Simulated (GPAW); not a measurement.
The system is SiTe2.

```
Te Si
1.0
     3.80047    0.00000    0.00000
    -1.90024    3.29130    0.00000
     0.00000    0.00000    7.07909
Te Si
2 1
Direct
  0.66667 0.33333 0.22659
  0.33333 0.66667 0.77341
  0.00000 0.00000 0.00000
```

The cell comes from a database or a generator and needn't be the stable form of this composition.

| Quantity | Value |
| --- | --- |
| Program | GPAW 26.7.0 |
| Task | relaxation of cell and atoms |
| Functional | PBEsol |
| Dispersion | D4 |
| Potentials or basis | PAW data sets generated in the run's folder for this functional |
| Cutoff | 600 eV |
| Basis | pw |
| k mesh | 7 × 7 × 4 |
| Occupations | fermi-dirac, width 0.05 eV |
| Spin | no spin polarisation |

At the start: pressure -3.0 GPa; volume 29.52 Å³/atom.

Problem. Where does the relaxation end?

Solution. Over 12 steps the energy falls by 40.3 meV/atom and the volume is 25.11 Å³/atom (-14.9 %); space group P-3m1 (No. 164, to 0.05 Å).

The path:
| step | energy change (eV) | largest force (eV/Å) | pressure (GPa) | volume (Å³) |
| --- | --- | --- | --- | --- |
| 1 | 0.0000 | 0.0192 | -3.01 | 88.55 |
| 2 | -0.0137 | 0.0650 | -2.63 | 87.85 |
| 3 | -0.0580 | 0.3524 | 0.34 | 83.12 |
| 4 | -0.0609 | 0.2909 | 0.12 | 83.21 |
| 5 | -0.0687 | 0.0474 | -0.39 | 82.70 |
| 6 | -0.0700 | 0.0126 | -0.39 | 82.30 |
| 7 | -0.0754 | 0.0195 | -0.34 | 80.95 |
| 8 | -0.0817 | 0.2054 | 0.19 | 76.08 |
| 9 | -0.0910 | 0.1525 | -0.25 | 77.52 |
| 10 | -0.1030 | 0.0769 | -0.46 | 77.79 |
| 11 | -0.1204 | 0.0297 | -0.35 | 75.99 |
| 12 | -0.1209 | 0.0205 | -0.06 | 75.33 |

Final structure:
```xyz
3
Lattice="3.6967 0.0000 0.0000 -1.8483 3.2014 0.0000 0.0000 0.0000 6.3656" Properties=species:S:1:pos:R:3 pbc="T T T"
Te    1.8483    1.0671    1.6448
Te    0.0000    2.1343    4.7208
Si    0.0000    0.0000    0.0000
```

Caveat: the real-space grid changes only in steps as the cell moves.

Timing: the PBEsol+D4 cell relaxation behind this (3 atoms in its input) took 7.4 min on one thread of Arm Neoverse V1. The host was shared, so the time is rough.
